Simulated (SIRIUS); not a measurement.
**TiRh in SIRIUS: the effect of Hubbard term**

TiRh:

```xyz
2
Lattice="2.9880 0.0000 0.0000 0.0000 2.9880 0.0000 0.0000 0.0000 3.3500" Properties=species:S:1:pos:R:3 pbc="T T T"
Rh    0.0000    0.0000    0.0000
Ti    1.4940    1.4940    1.6750
```

Alike in all runs:

| Property | Result |
| --- | --- |
| Program | SIRIUS 7.10.0 |
| Task | single point |
| Functional | PBE |
| Potentials or basis | PseudoDojo 0.4.1 PBE standard (scalar relativistic) |
| Cutoff | 1202 eV |
| Density cutoff | 4809 eV |
| k mesh | 8 × 8 × 7 |
| Occupations | fermi-dirac, width 0.05 eV |
| Spin | no spin polarisation |
| Libxc names | ["XC_GGA_X_PBE", "XC_GGA_C_PBE"] |
| Energy tol | 1e-08 Ha |
| Density tol | 1e-06 |
| Mixer | anderson |
| Mixing beta | 0.7 |
| Max scf | 100 |
| Radial cutoff for the potentials' integrals | 6.5 bohr |

| Hubbard term | pressure (GPa) |
| --- | --- |
| none | 0.5 |
| Rh d U = 2 eV, Ti d U = 2 eV | 3.3 |
| Rh d U = 4 eV, Ti d U = 4 eV | ? |
| Rh d U = 6 eV, Ti d U = 6 eV | 12.7 |
| Rh d U = 8 eV, Ti d U = 8 eV | 17.0 |

**Question.** What does the run with Hubbard term Rh d U = 4 eV, Ti d U = 4 eV give?

**Answer.** Pressure 7.3 GPa.

Worked out: A parabola through the other rows of the pressure, of slope 2.12 GPa per eV there, gives 7.8 GPa, against the run's 7.3.

Caveats: U without spin polarisation on a metal has little footing (some runs); the U is typed as a test and isn't derived for this compound (some runs).

Wall-clock times with 2 atoms in the input: PBE single point, 65 s; PBE+U single point (4 runs), 1.7 to 2.7 min each. They ran on one thread of Arm Neoverse V2. This isn't a like-for-like benchmark. The hosts were shared with other jobs.
